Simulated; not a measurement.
A plane-wave DFT run (scalar-relativistic PAW potentials unless the input names others): input and command.

```yaml
crystal:
  lattice:
    - [2.9755585079, -2.6829943944, 0.007414354]
    - [2.8304346465, 2.5092491597, -0.0613350652]
    - [-0.0455137786, -0.0694752938, 4.9616040271]
  atoms:
    - { symbol: H, position: [0.9662872386, 0.0339357474, 0.8023272479] }
    - { symbol: H, position: [0.0307037485, 0.9666973056, 0.3019841562] }
    - { symbol: Br, position: [0.7510984535, 0.2468976032, 0.0185039111] }
    - { symbol: Br, position: [0.2519105595, 0.7524693437, 0.5191846847] }
basis:
  ecutwfc: 420
kpoints:
  mp_grid: { grid: [6, 6, 4] }
hamiltonian:
  xc: lda
scf:
  occupations: { method: gaussian, width: 0.05 }
  mixing: { algorithm: anderson, beta: 0.001, ndim: 1 }
  max_iter: 100
output:
  forces: true
  eigenvalues: true
  stress: true
```

```bash
dft run input.yaml --threads 4 --pin off --max-ram 5120MiB --backend cpu --events-out ev --progress --plain --runs-dir out
```

Abridged log:
```
Pseudopotentials: kind: paw
Pseudopotential: H, paw, valence charge 1, recommended cutoff 420 eV (normal)
Pseudopotential: Br, paw, valence charge 7, recommended cutoff 420 eV (normal)
Functional definition: SPW92
Crystal: 4 atoms, lattice volume = 74.703 Å³
Basis set: ecut = 420 eV, 1469 PW (Γ)
Bands: 12, of which v1, the nominal top of the filled ones, is band 8 counted from 1 (7 counted from 0)
Symmetry: 1 space group operations
Space group: P1 (ITA 1), of the structure as read, at distance tolerance 4.2e-5 Å
k-points: 76 of 144 (time reversal used)
Initial density: superposition of atomic densities (neutral atoms: chi_scale 0, normalization atom), corrected by the library's trained network
Initial wavefunctions: pseudopotential atomic-orbital guess
Functional: x = slater, c = lda
SCF iter   1: F=—  HF=-5419.830487 eV  |F-HF|=—  |Δ(HF+E_count)|=         —  Δρ=7.31e-3  dr2=3.05e-2  ethr=1.77e-3  ⟨swp⟩=6.4  Hψ=6343  notcnv=0
SCF iter   2: F=—  HF=-5419.829129 eV  |F-HF|=—  |Δ(HF+E_count)|=   1.36e-3  Δρ=7.15e-3  dr2=2.87e-2  ethr=1.91e-4  ⟨swp⟩=1.8  Hψ=1738  notcnv=0
SCF iter   3: F=—  HF=-5419.829127 eV  |F-HF|=—  |Δ(HF+E_count)|=   2.30e-6  Δρ=7.14e-3  dr2=2.86e-2  ethr=1.79e-4  ⟨swp⟩=1.0  Hψ=912  notcnv=0
SCF iter   4: F=—  HF=-5419.829108 eV  |F-HF|=—  |Δ(HF+E_count)|=   1.93e-5  Δρ=7.14e-3  dr2=2.85e-2  ethr=1.79e-4  ⟨swp⟩=1.0  Hψ=913  notcnv=0
SCF iter   5: F=—  HF=-5419.829088 eV  |F-HF|=—  |Δ(HF+E_count)|=   2.00e-5  Δρ=7.13e-3  dr2=2.85e-2  ethr=1.78e-4  ⟨swp⟩=1.0  Hψ=912  notcnv=0
SCF iter   6: F=—  HF=-5419.829064 eV  |F-HF|=—  |Δ(HF+E_count)|=   2.37e-5  Δρ=7.12e-3  dr2=2.84e-2  ethr=1.78e-4  ⟨swp⟩=1.0  Hψ=913  notcnv=0
SCF iter   7: F=—  HF=-5419.829036 eV  |F-HF|=—  |Δ(HF+E_count)|=   2.79e-5  Δρ=7.12e-3  dr2=2.84e-2  ethr=1.78e-4  ⟨swp⟩=1.0  Hψ=915  notcnv=0
SCF iter   8: F=—  HF=-5419.829012 eV  |F-HF|=—  |Δ(HF+E_count)|=   2.44e-5  Δρ=7.11e-3  dr2=2.83e-2  ethr=1.77e-4  ⟨swp⟩=1.0  Hψ=913  notcnv=0
   ...
SCF iter  29: F=—  HF=-5419.828536 eV  |F-HF|=—  |Δ(HF+E_count)|=   2.12e-5  Δρ=6.93e-3  dr2=2.68e-2  ethr=1.68e-4  ⟨swp⟩=1.0  Hψ=912  notcnv=0
SCF iter  30: F=—  HF=-5419.828514 eV  |F-HF|=—  |Δ(HF+E_count)|=   2.14e-5  Δρ=6.92e-3  dr2=2.67e-2  ethr=1.68e-4  ⟨swp⟩=1.0  Hψ=912  notcnv=0
SCF iter  31: F=—  HF=-5419.828488 eV  |F-HF|=—  |Δ(HF+E_count)|=   2.63e-5  Δρ=6.91e-3  dr2=2.67e-2  ethr=6.25e-6  ⟨swp⟩=1.2  Hψ=2442  notcnv=0
Mixer restart at iter 31: flushing history
iteration 31: the SCF's residuals had fallen too slowly under its mixing. It goes on by minimising its free energy, and can end on another state than longer mixing would; under `scf.algorithm: density_mixing` no SCF does so, but by `scf.convergence.dm_fallback`
SCF iter  32: F=—  HF=-5419.820790 eV  |F-HF|=—  |Δ(HF+E_count)|=   7.70e-3  Δρ=1.12e-3  dr2=1.13e-3  ethr=6.25e-6  ⟨swp⟩=4.1  Hψ=10741  notcnv=0
SCF iter  33: F=—  HF=-5419.820371 eV  |F-HF|=—  |Δ(HF+E_count)|=   4.19e-4  Δρ=1.16e-4  dr2=1.15e-5  ethr=6.25e-6  ⟨swp⟩=4.0  Hψ=5640  notcnv=0
SCF iter  34: F=—  HF=-5419.820366 eV  |F-HF|=—  |Δ(HF+E_count)|=   4.80e-6  Δρ=1.12e-5  dr2=1.43e-7  ethr=7.22e-8  ⟨swp⟩=1.2  Hψ=2464  notcnv=0
SCF iter  35: F=-5419.820366 eV  HF=-5419.820366 eV  |F-HF|=2.55e-9  |Δ(HF+E_count)|=   5.13e-8  Δρ=2.05e-6  dr2=3.30e-9  ethr=6.25e-10  ⟨swp⟩=3.6  Hψ=4204  notcnv=0
SCF iter  36: F=-5419.820366 eV  HF=-5419.820366 eV  |F-HF|=2.55e-9  |Δ(HF+E_count)|=    0.00e0  Δρ=2.05e-6  dr2=3.30e-9  ethr=2.06e-11  ⟨swp⟩=1.9  Hψ=3966  notcnv=0
SCF 1 converged in 36 iterations: F = -5419.820366 eV  dr2 = 3.30e-9
SCF converged after 36 iterations
Free energy (F): -5419.820366 eV
Harris-Foulkes:  -5419.820366 eV  (|F-HF|=2.55e-9)
Internal energy: -5419.820366 eV  (E = F + TS)
E sigma→0 (E₀):  -5419.820366 eV
Fermi energy:    3.179259 eV
--- Forces (eV/Å), atoms counted from 1 ---
  atom   1  H     -0.00283882    -0.02832653    -0.00831623
  atom   2  H      0.03176105    -0.43192800     0.39493525
  atom   3  Br     0.01052484    -0.19106889     0.17913068
  atom   4  Br    -0.03944663     0.65132917    -0.56576419
--- Stress (GPa, compression-positive) ---
        0.364036       0.459389       0.081742
        0.459389      -2.325518       2.137675
        0.081742       2.137676      -1.660716
  P = ⅓ Tr σ = -1.2074 GPa (-12.074 kbar)
```

One setting here is unusual or wrong in general: mixing far too weak (scf.mixing: not typed → {"algorithm": "anderson", "beta": 0.001, "ndim": 1}). For this cell it did little harm to the result: the run converged in 36 SCF iterations (reference: 7) with an energy at zero smearing within 0.01 meV/atom of the reference's, pressure -1.21 GPa, largest force 0.864 eV/Å, gap on the mesh 3.89 eV. A reference run from the same start on usual settings converged with pressure -1.21 GPa, largest force 0.864 eV/Å, gap on the mesh 3.89 eV.

It took 14 s on 4 threads of Arm Neoverse N1 (shared host), peak memory 0.44 GiB.